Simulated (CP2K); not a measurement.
CoO:

```
Co O
1.0
     3.16379    0.00000    0.00000
     1.54099    2.76314    0.00000
     1.54099    0.90503    2.61072
Co O
1 1
Direct
  0.99898 0.99898 0.99898
  0.75102 0.75102 0.75102
```

Measurements of this composition are mostly on another form, of space group No. 225.

Program: CP2K 2026.2. Alike in all runs: task band structure; spin collinear, ferromagnetic start; cell as given; k mesh 7 × 7 × 7; smearing fermi-dirac 0.05 eV.

Problem. Order these runs on this cell by their pressure, lowest first.
A. level LDA; potentials or basis GTH_POTENTIALS Co GTH-PADE-q17, O GTH-PADE-q6; TZVP-MOLOPT-PBE-GTH basis; NGRIDS 5; points a segment of the path (NPOINTS) 10; bands added on the path 4; CUTOFF of the grids 850 Ry
B. level PBEsol; potentials or basis POTENTIAL_UZH Co GTH-PBE-q17, O GTH-PBE-q6; TZVP-MOLOPT-PBE-GTH basis; NGRIDS 4; points a segment of the path (NPOINTS) 6; bands added on the path 2; CUTOFF of the grids 850 Ry
C. level r2SCAN; potentials or basis POTENTIAL_UZH Co GTH-SCAN-q17, O GTH-SCAN-q6; TZVP-MOLOPT-SCAN-GTH basis; NGRIDS 4; points a segment of the path (NPOINTS) 10; bands added on the path 4; CUTOFF of the grids 1250 Ry

Solution. A (-13.2 GPa), B (-5.2 GPa), C (5.8 GPa).

Caveats: the basis of atomic orbitals isn't converged, which shifts pressures, moduli and gaps; a cell with one magnetic atom can't hold antiferromagnetic order, which such compounds often take; the potentials were made for another functional, which shifts forces and pressure (some runs).

Wall-clock times with 2 atoms in the input: PBEsol band structure, 2 min; LDA band structure, 2.3 min; r2SCAN band structure, 3.8 min. They ran on one thread of Arm Neoverse V1. Launch command: `OMP_NUM_THREADS=1 cp2k.psmp -i coo_bands.inp -o coo_bands.out`. Each time covers all that its run computed. The hosts were shared with other jobs.
